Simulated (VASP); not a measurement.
## MgTe: single point with PBEsol

MgTe:

```
CELL_PARAMETERS angstrom
4.54000 0.00000 0.00000
-2.27000 3.93176 0.00000
0.00000 0.00000 7.39500
ATOMIC_POSITIONS crystal
Mg 0.33333 0.66667 0.00000
Mg 0.66667 0.33333 0.50000
Te 0.33333 0.66667 0.37000
Te 0.67239 0.34478 0.87000
```

The cell isn't the ideal one: one atom moved.

- Program: VASP 6.6.1
- Task: single point
- Functional: PBEsol
- Potentials or basis: VASP PAW PBE potentials, release 64 (Mg, Te)
- Cutoff: 520 eV
- k mesh: 9 × 9 × 4
- Occupations: gaussian, width 0.02 eV
- Spin: no spin polarisation

* Pressure: 0.5 GPa
* Largest force: 0.275 eV/Å
* Band gap on the k mesh: 2.41 eV, direct

Forces in eV/Å, atoms in the order of the input:
```
Mg   0.000  0.171 -0.210
Mg   0.000  0.004 -0.215
Te   0.000  0.006  0.216
Te   0.000 -0.180  0.208
```

Stress tensor (GPa, compression positive):
```
 0.41  0.00  0.00
 0.00 -0.12  0.18
 0.00  0.18  1.26
```

Levels at points of the mesh, in eV from the valence-band top:
| k point | band 6 | band 7 | band 8 | band 9 | band 10 | band 11 |
| --- | --- | --- | --- | --- | --- | --- |
| (0.00, 0.00, 0.00) | -0.11 | -0.02 | 0.00 | 2.41 | 2.95 | 5.23 |
| (0.00, 0.00, 0.50) | -0.28 | -0.28 | -0.23 | 3.44 | 3.44 | 5.44 |

Run time: 85 s on 1 thread of Intel(R) Xeon(R) 6975P-C (Granite Rapids), with other jobs on the host, peak memory 0.38 GiB.

Caveat: the PAW data sets were made with another functional, which shifts forces and pressure a little; spin-orbit coupling is left out, which moves the levels of the heavy elements.
